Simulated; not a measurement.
A plane-wave DFT run (scalar-relativistic PAW potentials unless the input names others): input and command.

```yaml
crystal:
  lattice:
    - [4.3175415726, 0.0, 0.0]
    - [0.0, 4.3175415726, 0.0]
    - [0.0, 0.0, 6.5273334153]
  atoms:
    - { symbol: Sn, position: [0.5, 0.5, 0.5] }
    - { symbol: Te, position: [0.0, 0.0, 0.5] }
    - { symbol: Te, position: [0.5, 0.5, 0.0] }
    - { symbol: Pb, position: [0.0, 0.0, 0.0] }
basis:
  ecutwfc: "350 eV"
kpoints:
  mp_grid: { grid: [8, 8, 6] }
hamiltonian:
  xc: pbe
scf:
  occupations: { method: gaussian, width: 0.01 }
output:
  forces: true
  eigenvalues: true
  stress: true
```

```bash
dft run input.yaml --threads 1 --pin off --max-ram 2560MiB --backend cpu --events-out ev --progress --plain --runs-dir out
```

Abridged log:
```
Warning: basis.ecutwfc = 350 eV is below the records' recommended 420 eV, and the density's cutoff is lower with it unless basis.ecutrho_ratio is high enough to keep the records' density cutoff: compare with a run at a higher cutoff
Pseudopotentials: kind: paw
Pseudopotential: Sn, paw, valence charge 14, recommended cutoff 420 eV (normal)
Pseudopotential: Te, paw, valence charge 16, recommended cutoff 420 eV (normal)
Pseudopotential: Pb, paw, valence charge 14, recommended cutoff 420 eV (normal)
Functional definition: PBE
Crystal: 4 atoms, lattice volume = 121.677 Å³
Basis set: ecut = 350 eV, 1803 PW (Γ), exchange–correlation on 54×54×80 points (8 copies of the dense FFT grid, shifted against one another)
Bands: 36, of which v1, the nominal top of the filled ones, is band 30 counted from 1 (29 counted from 0)
Symmetry: 16 space group operations
Space group: P4/mmm (ITA 123), of the structure as read, at distance tolerance 5.0e-5 Å
k-points: 60 of 384
Initial density: superposition of atomic densities (neutral atoms: chi_scale 0, normalization atom), corrected by the library's trained network
Initial wavefunctions: pseudopotential atomic-orbital guess
Functional: x = pbe(κ = 0.804, μ = 0.21951497), c = pbe(β = 0.06672455)
SCF iter   1: F=—  HF=-31891.465590 eV  |F-HF|=—  |Δ(HF+E_count)|=         —  Δρ=1.14e-3  dr2=4.65e-3  ethr=1.77e-3  ⟨swp⟩=8.1  Hψ=9619  notcnv=0
SCF iter   2: F=—  HF=-31891.461981 eV  |F-HF|=—  |Δ(HF+E_count)|=   3.61e-3  Δρ=6.57e-4  dr2=8.61e-4  ethr=7.75e-6  ⟨swp⟩=2.9  Hψ=4800  notcnv=0  defer=99
SCF iter   3: F=—  HF=-31891.461881 eV  |F-HF|=—  |Δ(HF+E_count)|=   9.95e-5  Δρ=2.03e-4  dr2=8.04e-5  ethr=1.43e-6  ⟨swp⟩=3.0  Hψ=4115  notcnv=0  defer=39
automatic band count: iteration 3 solves 35 bands in place of 36: the levels show a gap, and the empty bands left out lie too high to hold charge; the band table lists the bands solved (type scf.n_extra_bands for more)
SCF iter   4: F=—  HF=-31891.461875 eV  |F-HF|=—  |Δ(HF+E_count)|=   6.24e-6  Δρ=8.07e-5  dr2=1.06e-5  ethr=1.34e-7  ⟨swp⟩=2.0  Hψ=2634  notcnv=0  defer=39
SCF iter   5: F=—  HF=-31891.461877 eV  |F-HF|=—  |Δ(HF+E_count)|=   2.10e-6  Δρ=1.92e-5  dr2=5.89e-7  ethr=1.76e-8  ⟨swp⟩=2.0  Hψ=3253  notcnv=0  defer=39
SCF iter   6: F=-31891.461877 eV  HF=-31891.461877 eV  |F-HF|=7.60e-9  |Δ(HF+E_count)|=   1.57e-7  Δρ=5.38e-6  dr2=3.87e-8  ethr=1.67e-10  ⟨swp⟩=8.2  Hψ=9566  notcnv=0
SCF 1 converged in 6 iterations: F = -31891.461877 eV  dr2 = 3.87e-8
SCF converged after 6 iterations
Free energy (F): -31891.461877 eV
Harris-Foulkes:  -31891.461877 eV  (|F-HF|=7.60e-9)
Internal energy: -31891.461877 eV  (E = F + TS)
E sigma→0 (E₀):  -31891.461877 eV
Fermi energy:    10.381750 eV
--- Forces (eV/Å), atoms counted from 1 ---
  atom   1  Sn     0.00000000     0.00000000     0.00000000
  atom   2  Te     0.00000000     0.00000000     0.00000000
  atom   3  Te     0.00000000     0.00000000     0.00000000
  atom   4  Pb     0.00000000     0.00000000     0.00000000
--- Stress (GPa, compression-positive) ---
       10.194672       0.000000       0.000000
        0.000000      10.194672       0.000000
        0.000000       0.000000       0.000029
  P = ⅓ Tr σ = 6.7965 GPa (67.965 kbar)
```

Apart from outputs, empty bands and the relaxation, which only the reference makes, the input differs from a reference run on usual settings in basis.ecutwfc: 420 → "350 eV". The reference, at the same geometry, ended its own course with pressure 6.79 GPa, largest force 0.000 eV/Å, gap on the mesh 0.10 eV. This run converged in 6 SCF iterations with an energy at zero smearing 2.17 meV/atom above the reference's, pressure 6.80 GPa, largest force 0.000 eV/Å, gap on the mesh 0.10 eV. Its cutoff is looser than usual, and the result moved.

The run took 11 s on 1 thread of AMD EPYC 7R43 64-Core Processor (Zen 3), with other jobs on the host, peak memory 0.51 GiB.